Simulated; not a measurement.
Space group Pm-3m (No. 221). a = 3.168 Å, b = 3.168 Å, c = 3.168 Å, α = 90.00°, β = 90.00°, γ = 90.00°
```json
{"atom": "Hf", "site": "1b", "symmetry": "m-3m", "x": "0.5000", "y": "0.5000", "z": "0.5000"}
{"atom": "Co", "site": "1a", "symmetry": "m-3m", "x": "0.0000", "y": "0.0000", "z": "0.0000"}
```

Equation of state of this HfCo structure (not necessarily the ground state), with shape and atoms relaxed at each volume where symmetry leaves them free. It has no gap at any of these volumes. Computed with DFT r2SCAN, scalar-relativistic, plane waves, PAW.

Plane waves to 500 eV, a k mesh through Γ of 14×14×14 on the computed 2-atom cell and Gaussian smearing (0.10 eV); collinear spin.

```csv
V (Å³/atom),E − E(largest V) (meV/atom),P (GPa)
13.994,70.34,25.14
14.471,7.50,17.30
14.948,-33.68,10.57
15.425,-56.25,4.85
15.903,-63.17,0.00
16.380,-56.77,-4.16
16.857,-38.93,-7.76
17.493,0.00,-11.81
```

Q: Fit a third-order Birch–Murnaghan equation to E(V).

A: V0 = 15.90 Å³/atom, B0 = 150 GPa, B0' = 4.3.

The state reached may not be the lowest one. Spin-orbit coupling is left out, which matters for the bands of heavy elements.

Wall times with 2 atoms in the input, where recorded: r2SCAN single point (7 runs), 47 to 56 s each; r2SCAN cell relaxation, 2.6 min. They ran on one thread of Arm Neoverse V1. Each time covers all that its run computed. The hosts were shared, and the program was a development build.
